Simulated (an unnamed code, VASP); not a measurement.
## One calculation of CdS, two programs

```xyz
2
Lattice="0.0000 2.7277 2.7277 2.7277 0.0000 2.7277 2.7277 2.7277 0.0000" Properties=species:S:1:pos:R:3 pbc="T T T"
Cd    0.0000    0.0000    0.0000
S     2.7277    2.7277    2.7277
```

Measurements of this composition are mostly on another form, of space group No. 186.

Alike in both runs: functional r2SCAN; k mesh 8 × 8 × 8; occupations gaussian, width 0.02 eV; no spin polarisation.

The unnamed code relaxed the structure, and its values are those at the end. VASP's run is a single point on that final structure, the one shown.

|  | VASP | unnamed code |
| --- | --- | --- |
| version | VASP 6.6.1 | unnamed code |
| potentials or method | VASP PAW PBE potentials, release 64 (Cd, S) | scalar-relativistic, plane waves, PAW |
| plane-wave cutoff (eV) | 520 | 500 |
| valence electrons in the cell | 18 | 26 |

VASP gave:

```
gap on the k mesh at the Fermi level (eV) : 0.73
least direct gap on the mesh (eV)         : 2.35
pressure (GPa)                            : 0.4
```

Question: What did the unnamed code give for the same quantities?

Answer: gap on the k mesh at the Fermi level (eV): 0.75; least direct gap on the mesh (eV): 2.38; pressure (GPa): 0.0.

The two sets of potentials don't hold the same shells in valence.

Caveats: the PAW data sets were made with another functional, which shifts forces and pressure a little (VASP). r2SCAN opens gaps a little over a GGA but as a rule still falls short of measured ones. A k mesh can miss the band edges.

How long it took:

- unnamed code: 8.9 s of wall time on 2 threads of an Intel Xeon Platinum 8259CL (Skylake/Cascade Lake), started by `dft run input.yaml --threads 2 --pin off --max-ram 5120MiB --backend cpu --events-out ev --progress --plain --runs-dir out`.

Each time is that of a single run on a shared host, so it is rough. The unnamed code's time covers its whole relaxation, of 5 steps. The unnamed code was a development build. These times show the scale of the cost.
